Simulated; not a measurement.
**Property card for NaMnAs**

All numbers below come from an electronic-structure code, DFT r2SCAN, scalar-relativistic, plane waves, PAW.

Settings: cutoff 500 eV, Γ-centred mesh 8×8×6 on the computed 6-atom cell, Gaussian smearing of 0.10 eV; collinear spin from starting moments 0 0 4.65 4.65 0 0 μB.

The structure is relaxed at this level of theory with its symmetry kept. Whether it is the stable form of this composition wasn't checked.

```cif
data_structure
_symmetry_space_group_name_H-M 'P4/nmm:1'
_symmetry_Int_Tables_number 129
_cell_length_a 4.2732
_cell_length_b 4.2732
_cell_length_c 7.0943
_cell_angle_alpha 90.000
_cell_angle_beta 90.000
_cell_angle_gamma 90.000
_cell_volume 129.54
loop_
_atom_site_label
_atom_site_type_symbol
_atom_site_symmetry_multiplicity
_atom_site_Wyckoff_symbol
_atom_site_fract_x
_atom_site_fract_y
_atom_site_fract_z
_atom_site_occupancy
Na1 Na 2 c 0.00000 0.50000 0.64156 1
Mn1 Mn 2 a 0.00000 0.00000 0.00000 1
As1 As 2 c 0.00000 0.50000 0.21554 1
```

| Property | Result |
| --- | --- |
| Space group | P4/nmm (No. 129) |
| Volume per atom | 21.59 Å³ |
| Formation energy from the elements' standard states (uncorrected) | -0.565 eV/atom |
| Generalised Kohn–Sham band gap | none (metal) |
| Density of states at the Fermi level | 1.93 states/eV per cell |
| Löwdin character within 0.5 eV of the Fermi level | Mn 3d 61 %, As 4p 24 %, unprojected 9 % |
| Bader charges (e) | Na (2 in the cell) 0.82, Mn (2 in the cell) 0.79, As (2 in the cell) -1.62 |
| Total moment | 9.45 μB per cell |
| Site moments (μB; atoms counted from 1 over the whole cell) | Mn (atom 3) 4.22, Mn (atom 4) 4.22 |

The state reached may not be the lowest one. The run saw a state lower than the one given here. Only parallel moments were tried here.

Only this magnetic start was tried.

Cost: 1 run of about 6.1 core-minutes, on Arm Neoverse V1 (shared hosts).